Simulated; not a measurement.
**Ca₃V₂O₈: Field gradients at the nuclei**

The cell is a computed structure from the Materials Project (it need not be an observed phase), atoms as given.

Space group C2/m (No. 12); a = 9.5894, b = 5.5216, c = 7.0414 Å, β = 116.47°.

| site | Wyckoff | site symmetry | x | y | z |
| --- | --- | --- | --- | --- | --- |
| Ca1 | 4i | m | 0.8063 | 0.0000 | 0.4109 |
| Ca3 | 2a | 2/m | 0.0000 | 0.0000 | 0.0000 |
| V | 4i | m | 0.5968 | 0.0000 | 0.7880 |
| O6 | 8j | 1 | 0.4834 | 0.2556 | 0.6978 |
| O7 | 4i | m | 0.6843 | 0.0000 | 0.0564 |
| O8 | 4i | m | 0.2635 | 0.0000 | 0.3028 |

One atom of each set is listed; the run and its k-mesh use a cell of 13 atoms with edges of 5.53, 5.53, 7.04 Å.

Method: Kohn–Sham DFT, r2SCAN, plane waves and PAW, scalar-relativistic, 500 eV cutoff, Γ-centred 5×5×4 k-points, Fermi–Dirac smearing 0.02 eV.

C_Q = eQV_zz/h, which is 24.18 MHz for Q = 1 b and V_zz = 10²¹ V/m²; η = (V_xx − V_yy)/V_zz. ν_Q = 3|C_Q|/[2I(2I − 1)].

43Ca: I = 7/2, Q = -40.80 mb; ⁵¹V: I = 7/2, Q = -52.00 mb; ¹⁷O: I = 5/2, Q = -25.58 mb. Quadrupole moments are those of Pyykkö's year-2017 table.

| site | atoms | first shell | C_Q (MHz) | η | ν_Q (MHz) |
| --- | --- | --- | --- | --- | --- |
| Ca1 | 2 | 4 O at 2.24–2.39 Å; also 6 O at 2.80–2.90 Å | 6.26 | 0.02 | 0.447 |
| Ca3 | 1 | 6 O at 2.46–2.48 Å | 5.26 | 0.02 | 0.375 |
| V | 2 | 4 O at 1.69–1.72 Å | -0.528 | 0.86 | 0.038 |
| O6 | 4 | 1 V at 1.72 Å; also 4 Ca at 2.39–2.90 Å | 1.17 | 0.53 | 0.176 |
| O7 | 2 | 1 V at 1.69 Å; also 1 Ca at 2.24 Å | -0.718 | 0.05 | 0.108 |
| O8 | 2 | 1 V at 1.72 Å; also 4 Ca at 2.39–2.84 Å | 1.16 | 0.55 | 0.174 |

At Ca1 V_zz points along its shortest bond, to O (within 2°). At O7 V_zz points along its bond to V (within 1°).

The largest force is 0.4 eV/Å, so the atoms aren't at the calculated equilibrium and relaxing them would move these values.

The run took 82 s of wall time (83 s of CPU time) and 1.1 GiB at its peak, on 1 thread of Arm Neoverse V1 (aarch64; 8 cores open to the job, memory cap 2.5 GiB, no GPU), a shared host with a load of 0.5 a core.
